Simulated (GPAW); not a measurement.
Pb:

```
CELL_PARAMETERS angstrom
0.00000 2.47502 2.47502
2.47502 0.00000 2.47502
2.47502 2.47502 0.00000
ATOMIC_POSITIONS crystal
Pb 0.00000 0.00000 0.00000
```

| Quantity | Value |
| --- | --- |
| Program | GPAW 26.7.0 |
| Task | relaxation of cell and atoms |
| Functional | PBEsol |
| Dispersion | D4 |
| Potentials or basis | PAW data sets generated in the run's folder for this functional |
| Cutoff | 600 eV |
| Basis | pw |
| k mesh | 9 × 9 × 9 |
| Occupations | fermi-dirac, width 0.05 eV |
| Spin | no spin polarisation |

At the start: pressure -2.2 GPa; volume 30.32 Å³/atom.

Q: How do energy, volume and symmetry change on relaxing?

A: Over 3 steps the energy falls by 9.2 meV/atom and the volume is 28.94 Å³/atom (-4.5 %); space group Fm-3m (No. 225, to 0.05 Å).

Step by step:
```
step  energy change (eV)  largest force (eV/Å)  pressure (GPa)  volume (Å³)
   1              0.0000                0.0000           -2.18        30.32
   2             -0.0059                0.0000           -1.38        29.79
   3             -0.0092                0.0000            0.10        28.94
```

Final structure:
```xyz
1
Lattice="0.0000 2.4369 2.4369 2.4369 0.0000 2.4369 2.4369 2.4369 0.0000" Properties=species:S:1:pos:R:3 pbc="T T T"
Pb    0.0000    0.0000    0.0000
```

The cell as given is a measured one (30.32 Å³/atom); PBEsol+D4 puts the equilibrium volume -4.5 % from it, thermal expansion not counted.

Caveat: the real-space grid changes only in steps as the cell moves; pairwise dispersion overbinds metals, which lowers pressure and volume.

Run time: the PBEsol+D4 cell relaxation behind this took 15 s of wall time on one thread of Intel Xeon 6975P-C (Granite Rapids). The host was shared with other jobs, which can slow a run.
